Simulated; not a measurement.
Runs of the program on NaCl. The structure is cubic, space group Fm-3m (No. 225). Conventional cell: a = 5.588 Å, b = 5.588 Å, c = 5.588 Å, α = 90.00°, β = 90.00°, γ = 90.00°. Cl (site symmetry m-3m) has 6 Na at 2.79 Å as nearest neighbours. Around Na (site symmetry m-3m) lie 6 Cl at 2.79 Å. The cell is a database's computed one.

```csv
task,level,potentials or basis,cell,k mesh,cutoff (eV),smearing,share of exact exchange,screening of exact exchange,basis error allowed,mesh quality,gap on the mesh (eV),pressure (GPa),relaxed volume (Å³/atom)
band structure,PBEsol,all-electron PAW datasets made for the crystal,as given,8 × 8 × 8,180,fermi-dirac 0.05 eV,-,-,-,not flagged,5.04,0.2,-
relaxation of cell and atoms,revPBE,"all-electron LAPW, scalar-relativistic",relaxed,8 × 8 × 8,-,fermi-dirac 0.05 eV,-,-,0.001 eV/atom,not flagged,5.04,0.0,24.73
relaxation of cell and atoms,PBEsol,"all-electron LAPW, scalar-relativistic",relaxed,8 × 8 × 8,-,fermi-dirac 0.05 eV,-,-,0.001 eV/atom,not flagged,5.01,0.0,21.98
single point,"HSE(alpha, omega)",all-electron PAW datasets made for the crystal,as given,4 × 4 × 4,200,fermi-dirac 0.05 eV,0.25,0.2 1/A,-,coarse,6.62,-,-
Born charges and dielectric tensor,PBEsol,all-electron PAW datasets made for the crystal,as given,8 × 8 × 8,200,fixed,-,-,-,not flagged,5.04,-,-
single point,"HSE(alpha, omega)",all-electron PAW datasets made for the crystal,as given,4 × 4 × 4,200,fermi-dirac 0.05 eV,0.25,0.6 1/A,-,coarse,(b),-,-
relaxation of cell and atoms,RPBE+D3(BJ),"all-electron LAPW, scalar-relativistic",relaxed,8 × 8 × 8,-,fermi-dirac 0.05 eV,-,-,0.001 eV/atom,not flagged,(a),0.0,17.84
band structure,PBEsol,"all-electron LAPW, scalar-relativistic",as given,8 × 8 × 8,169,fermi-dirac 0.05 eV,-,-,0.001 eV/atom,not flagged,5.04,0.2,-
```

Alike in all rows: no spin polarisation.

Question: Fill in the values left out.

Answer: (a) 6.46; (b) 5.82.

Caveats: some runs use coarse meshes; the program warned that the printed levels may be off, so bands, gaps and densities of states are rough (some runs); the volume moved by over 15 % (some runs).

A k mesh can miss the band edges.

Not every run made on this cell is shown here.

Time and hardware: 8 timed runs behind this (inputs of 2 atoms) took 6.3 to 16 s of wall time each (median 11 s), on one thread of various AMD EPYC and Arm Neoverse processors. For example: PBEsol cell relaxation, 6.3 s; PBEsol band structure (2 runs), 6.3 to 8.2 s each; revPBE cell relaxation, 10 s; RPBE+D3(BJ) cell relaxation, 12 s; HSE(alpha single point (2 runs), 15 s each. Launch command: `dft run input.yaml --threads 1 --pin off --max-ram 3072MiB --backend cpu --events-out ev --progress --plain --runs-dir out`. The times give a sense of scale, and aren't a controlled comparison. The hosts were shared with other jobs. The program was a development build.
